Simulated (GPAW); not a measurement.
A calculation with GPAW 26.7.0 of LiPt (ASE script, structure typed inline):

File run.py:

```python
from ase import Atoms
from ase.dft.bandgap import bandgap
from ase.io import write
from ase.units import GPa
from gpaw import GPAW, PW

atoms = Atoms(['Pt', 'Li'],
              cell=[[2.728, 0.0, 0.0],
                    [-1.364, 2.3625173015, 0.0],
                    [0.0, 0.0, 4.226]],
              scaled_positions=[[0.6666666667, 0.3333333333, 0.0],
                                [0.0, 0.0, 0.5]],
              pbc=True)

calc = GPAW(mode=PW(800),
            xc='PBE',
            kpts={'size': (11, 11, 6), 'gamma': True},
            occupations={'name': 'fermi-dirac', 'width': 0.05},
            nbands=19,
            convergence={'density': 1e-05, 'energy': 1e-05},
            maxiter=150,
            txt='gpaw.txt')
atoms.calc = calc
energy = atoms.get_potential_energy()
forces = atoms.get_forces()
stress = atoms.get_stress()
calc.write('gs.gpw')
write('result.traj', atoms)
print(f'Energy: {energy:.6f} eV')
print('Forces (eV/A):')
print(forces.round(4))
print('Stress (GPa):', (stress / GPa).round(3))
print('Fermi level:', round(calc.get_fermi_level(), 4), 'eV')
print(f'Gap: {bandgap(calc)[0]:.4f} eV, direct: {bandgap(calc, direct=True)[0]:.4f} eV')
```

Potentials or basis: GPAW PAW data sets (gpaw-data 1.2.1), pw.

Command:

```bash
$ OMP_NUM_THREADS=1 python run.py
```

Write the same calculation in another form: cli, Cartesian positions.

As run:

LiPt.xyz

```xyz
2
Lattice="2.7280000000 0.0000000000 0.0000000000 -1.3640000000 2.3625173015 0.0000000000 0.0000000000 0.0000000000 4.2260000000" Properties=species:S:1:pos:R:3 pbc="T T T"
Pt     1.3640000001      0.7875057671      0.0000000000
Li     0.0000000000      0.0000000000      2.1130000000
```

Potentials or basis: GPAW PAW data sets (gpaw-data 1.2.1), pw.

Launch:

```sh
$ OMP_NUM_THREADS=1 gpaw run LiPt.xyz -p 'mode=PW(800),xc=PBE,kpts={size:(11,11,6),gamma:True},occupations={name:fermi-dirac,width:0.05},nbands=19,convergence={density:1e-05,energy:1e-05},maxiter=150,txt=gpaw.txt' --properties efs -w gs.gpw
```

Both were run:

|  | ASE script, structure typed inline | cli, Cartesian positions |
| --- | --- | --- |
| Pressure | 4.8 GPa | 4.8 GPa |
| Band gap on the k mesh | none (metal or under the smearing width) | none (metal or under the smearing width) |

Keys that steer only the numerical path or the files written may differ.

Cost: of two timed runs behind this (PBE single point; inputs of 2 atoms), the shorter needed 11 s of wall time and the longer 12 s, on one thread of AMD EPYC 9R45 (Zen 5). The hosts were shared with other jobs.
